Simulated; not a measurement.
**LiBr: the effect of functional**

The system is LiBr.

```
CELL_PARAMETERS angstrom
0.00000 2.69450 2.69450
2.69450 0.00000 2.69450
2.69450 2.69450 0.00000
ATOMIC_POSITIONS crystal
Br 0.50000 0.50000 0.50000
Li 0.00000 0.00000 0.00000
```

The cell isn't the ideal one: volume scaled by 0.94.

Alike in all runs:

- Program: an electronic-structure code
- Task: single point
- Potentials or basis: built-in PAW
- k mesh: 8 × 8 × 8
- Occupations: fermi-dirac, width 0.05 eV
- Spin: no spin polarisation

```csv
functional,cutoff,gap on the mesh (eV),pressure (GPa)
LDA,420 eV (not typed: the program's choice for these potentials),4.93,-1.3
PBEsol,420 eV (not typed: the program's choice for these potentials),5.04,0.4
r2SCAN,500 eV (not typed: the program's choice for these potentials),?,?
```

**Question.** What does the run with functional r2SCAN give?

**Answer.** gap on the mesh 6.13 eV; pressure 1.6 GPa.

Caveats: the PAW data sets come from PBE, with cores solved anew for the run's functional, which leaves a small shift of forces and pressure.

A k mesh can miss the band edges.

Runs at the PBE level aren't shown here.

Wall times with 2 atoms in the input: LDA single point, 0.43 s; PBEsol single point, 0.5 s; r2SCAN single point, 1 s. They ran on 2 threads of Arm Neoverse V2. Each time covers all that its run computed. The hosts were shared with other jobs. The program was a development build.
